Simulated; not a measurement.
**Cs₂InAgCl₆ (Fm-3m)**

These are results of an electronic-structure code, DFT PBE, scalar-relativistic, plane waves, PAW, not measurements.

Settings: cutoff 420 eV, Γ-centred mesh 6×6×6 on the computed 10-atom cell, Gaussian smearing of 0.02 eV; no spin polarisation.

The structure is relaxed at this level of theory with its symmetry kept.

```xyz
10
Lattice="0.0000 5.3318 5.3318 5.3318 0.0000 5.3318 5.3318 5.3318 0.0000" Properties=species:S:1:pos:R:3 pbc="T T T"
Cs    2.6659    2.6659    2.6659
Cs    7.9976    7.9976    7.9976
In    0.0000    0.0000    0.0000
Ag    5.3318    5.3318    5.3318
Cl    2.5700    5.3318    5.3318
Cl    5.3318    2.5700    5.3318
Cl    8.0936    5.3318    5.3318
Cl    5.3318    8.0936    5.3318
Cl    5.3318    5.3318    2.5700
Cl    5.3318    5.3318    8.0936
```

| Quantity | Value |
| --- | --- |
| Space group | Fm-3m (No. 225) |
| Volume per atom | 30.31 Å³ |
| Formation energy from the elements' standard states (uncorrected) | -1.427 eV/atom |
| Kohn–Sham band gap | 1.03 eV |
| Löwdin character of the top 1 eV of the valence band | Cl 3p 72 %, Ag 4d 26 % |
| Löwdin character of the lowest 1 eV of the conduction band | In 5s 38 %, Ag 5s 26 %, Cl 3p 21 %, Cl 3s 8 % |
| Bader charges (e) | Cs (2 in the cell) 0.88, In (1 in the cell) 1.59, Ag (1 in the cell) 0.64, Cl (6 in the cell) -0.66 |

Spin-orbit coupling is left out, which matters for the bands of heavy elements.

Time and hardware: 5 timed runs behind this took 4.6 to 90 s of wall time each (median 5.9 s), on 1 to 2 threads of Arm Neoverse V1 (where recorded). Among them: PBE single point, 90 s on 2 threads. Launch command of the longest: `dft run input.yaml --threads 2 --pin off --max-ram 5120MiB --backend cpu --events-out ev --progress --plain --runs-dir out`. Some hosts were shared with other jobs. The program was a development build.
